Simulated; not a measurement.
## Energy ranking of BW structures

All numbers below come from DFT PBE, scalar-relativistic, plane waves, PAW. All cells share a 420 eV cutoff and Γ-centred k meshes spaced at most 0.3 Å⁻¹ (0.19 for metals, 2π included).

All energies are static (0 K, no zero-point motion). The comparison covers the computed candidates alone. The k mesh leaves about 4 meV/atom of noise in metals. Spin–orbit coupling is left out. No run is spin-polarised.

```
#           started from         space group  atoms  V (Å³/atom)  ΔE (meV/atom)  gap on mesh (eV)
1          database cell  I4_1/amd (No. 141)      8         10.5              0              0.00
2          database cell       Cmcm (No. 63)      4         10.5             14              0.00
3      MnP type, changed  P6_3/mmc (No. 194)      4         11.2            269              0.00
4  tungsten carbide type     P-6m2 (No. 187)      2         11.5            456              0.00
5  caesium chloride type     Pm-3m (No. 221)      2         10.9            727              0.00
6       zinc blende type     F-43m (No. 216)      2         14.2           1286              0.00
7        NaTl (B32) type     Fd-3m (No. 227)      4         12.1           1665              0.00
```

The lowest structure: Space group I4_1/amd (No. 141), tetragonal, a = 3.142 Å, c = 16.988 Å. Around B lie 2 B at 1.89 Å, 6 W at 2.33–2.35 Å and 1 W at 2.50 Å; W is coordinated by 6 B at 2.33–2.35 Å and 1 B at 2.50 Å. Its energy against the elements is -0.37 eV/atom. Formation energies are uncorrected and refer to the lowest elemental structures computed at the same level.

```cif
data_structure
_symmetry_space_group_name_H-M 'I4_1/amd:1'
_symmetry_Int_Tables_number 141
_cell_length_a 3.1425
_cell_length_b 3.1425
_cell_length_c 16.9882
_cell_angle_alpha 90.000
_cell_angle_beta 90.000
_cell_angle_gamma 90.000
_cell_volume 167.76
loop_
_atom_site_label
_atom_site_type_symbol
_atom_site_symmetry_multiplicity
_atom_site_Wyckoff_symbol
_atom_site_fract_x
_atom_site_fract_y
_atom_site_fract_z
_atom_site_occupancy
B1 B 8 e 0.00000 0.00000 0.34389 1
W1 W 8 e 0.00000 0.00000 0.19688 1
```

The second: Space group Cmcm (No. 63), orthorhombic, a = 3.179 Å, b = 8.505 Å, c = 3.104 Å. B is coordinated by 2 B at 1.87 Å; W has 6 B at 2.33–2.36 Å and 1 B at 2.50 Å.

Time and hardware: 14 of the runs behind this needed 0.82 s to 5.1 min of wall time each (median 39 s), on 1 to 8 threads of Arm Neoverse V2 (where recorded). Launch command of the longest: `dft run input.yaml --threads 1 --pin off --max-ram 2560MiB --backend cpu --events-out ev --progress --plain --runs-dir out`. Some hosts were shared, so the times are rough. The program was a development build.
